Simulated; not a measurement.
What strain does to CaC2 (I4/mmm)

CaC2 (I4/mmm) from a database structure, relaxed with r2SCAN. It is tetragonal, I4/mmm (No. 139); a = 3.867 Å, c = 6.393 Å in the conventional setting, 15.93 Å³ an atom. Ca is surrounded by 10 C at 2.57–2.80 Å; C is surrounded by 1 C at 1.25 Å and 5 Ca at 2.57–2.80 Å.

The axes x, y and z are those of this cell:
```
Ca C
1.0
    -1.93325    1.93325    3.19643
     1.93325   -1.93325    3.19643
     1.93325    1.93325   -3.19643
Ca C
1 2
Direct
  0.00000 0.00000 0.00000
  0.59791 0.59791 0.00000
  0.40209 0.40209 0.00000
```

Unstrained: r2SCAN gives an indirect gap of 1.657 eV, from Γ–M (0.85 of the way from Γ) to X; the least direct gap is 2.717 eV at X. With HSE06 the valence top lies at M and the conduction bottom at X, 2.609 eV higher; the smallest vertical gap, at X, is 3.754 eV. Meshes: r2SCAN 10×10×10, HSE06 6×6×6. Strains are changes of length per length. After each strain the atoms were relaxed again with r2SCAN within the symmetry that the strain leaves, so tilts or polar shifts that break it weren't tested; points keep the names that they have in the unstrained zone. Spin-unpolarised throughout; all numbers are computed.

Changes of the least gap in eV (an overlap counts as a negative gap):
```csv
strain,volume change (%),space group,r2SCAN,HSE06,"energy rise, r2SCAN (meV/atom)"
isotropic +2.51 % on every length,+7.7,I4/mmm,+0.230,+0.229,16.7
isotropic -2.92 % on every length,-8.5,I4/mmm,-0.331,-0.335,27.0
```

Isotropic +2.51 % on every length. HSE06: the gap goes from 2.609 to 2.838 eV (+0.229 eV). Stress change with r2SCAN, compression positive: xx -3.29, yy -3.29, zz -5.65 GPa. For HSE06, dE_g/d ln V = 3.1 eV over this step.

Isotropic -2.92 % on every length. HSE06: the gap goes from 2.609 to 2.274 eV (-0.335 eV); the edges go from M → X to Γ–M (0.77) → X. Stress change with r2SCAN, compression positive: xx +5.39, yy +5.39, zz +9.92 GPa.

Where an edge lies off the special points, it is a point of the mesh or the k point where a search put PBE's edge or least direct gap, reused for the other functionals, whose own edges may lie a little apart.

The meshes of the hybrids are coarse, so their gaps aren't converged to the digits shown.

Time and hardware: 10 timed runs behind this (inputs of 3 atoms) needed 2.1 to 59 s of wall time each (median 7.4 s), on 2 to 4 threads of Arm Neoverse N1 or Arm Neoverse V2. Among them: PBE band structure, 2.1 s on 2 threads; PBE relaxation, 4.3 s on 2 threads; r2SCAN single point (3 runs), 4.2 to 5.3 s each on 2 to 4 threads; r2SCAN relaxation, 9.5 s on 2 threads; HSE06 single point (3 runs), 45 to 59 s each on 2 to 4 threads. Launch command of the longest: `dft run input.yaml --threads 4 --pin off --max-ram 3686MiB --backend cpu --events-out ev --progress --plain --runs-dir out`. This isn't a like-for-like benchmark. The hosts were shared with other jobs. The program was a development build.
